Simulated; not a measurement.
A 4-atom cell of InGaN2 (P3m1) from a materials database, relaxed with r2SCAN, was run in a plane-wave code under altered settings. All numbers are computed, without spin polarisation but where a row says otherwise.

```xyz
4
Lattice="3.3594 0.0000 0.0000 -1.6797 2.9093 0.0000 0.0000 0.0000 5.5048" Properties=species:S:1:pos:R:3 pbc="T T T"
In    0.0000    0.0000    5.4918
Ga    1.6797    0.9698    2.7275
N     1.6797    0.9698    0.8048
N     0.0000    0.0000    3.3155
```

The base run's other keys:
```yaml
kpoints:
  mp_grid: { grid: [6, 6, 2] }
hamiltonian:
  xc: hse06
scf:
  occupations: { method: fixed }
  n_extra_bands: 5
```

It takes 17 iterations with 1099 plane waves at 420 eV and 14 k points, and leaves a mean stress of -0.94 GPa. The gap over this mesh is 1.414 eV. It ran on 4 threads of AMD EPYC (Zen 3) (shared host).

Outcomes, with energy and stress as changes against the base:
```
                                 setting            outcome  ΔF (meV/atom)  Δ mean stress (GPa)  gap on the mesh (eV)  iterations  wall time
                    hamiltonian.xc: pbe0          converged              –                 -0.2                 2.078          19       33 s
PBE hybrid, exx coeff 0.2, omega 0.3 1/Å          converged              –                 +1.4                 1.038          18       33 s
                 hamiltonian.xc: lc_wpbe          converged              –                 -5.7                 6.540          22       45 s
                      basis.ecutwfc: 300  converged, warned           +159                 -0.4                 1.378          18       22 s
```
A dash marks a value that wasn't obtained or can't be compared. Stress is positive in compression. The base took 33 s. The base's mesh is coarse for a hybrid, so its own values aren't converged.

- hamiltonian.xc: pbe0. The mean stress moves by -0.2 GPa and the gap on the mesh by +0.664 eV (to 2.078). It's another functional on the same cell, so totals aren't comparable.
- PBE hybrid, exx coeff 0.2, omega 0.3 1/Å. That is 20 % exact exchange, screened with ω = 0.3 1/Å, against HSE06's 25 % screened at 0.208 1/Å. The mean stress moves by +1.4 GPa and the gap on the mesh by -0.376 eV (to 1.038). Totals of different functionals aren't comparable.
- hamiltonian.xc: lc_wpbe. The mean stress moves by -5.7 GPa and the gap on the mesh by +5.126 eV (to 6.540). It's another functional on the same cell, so totals aren't comparable.
- basis.ecutwfc: 300. 627 plane waves in place of 1099. The free energy moves by +159 meV an atom, the mean stress by -0.4 GPa and the gap on the mesh by -0.036 eV (to 1.378). The basis is too small: these are errors of the cutoff. Warned: cutoff below recommended.

Spin-orbit coupling is left out, which matters wherever the heavy atoms make up the band edges.

The program warns that its thresholds are loose for a hybrid's stress.

The meshes of the hybrids are coarse, so their gaps aren't converged to the digits shown.
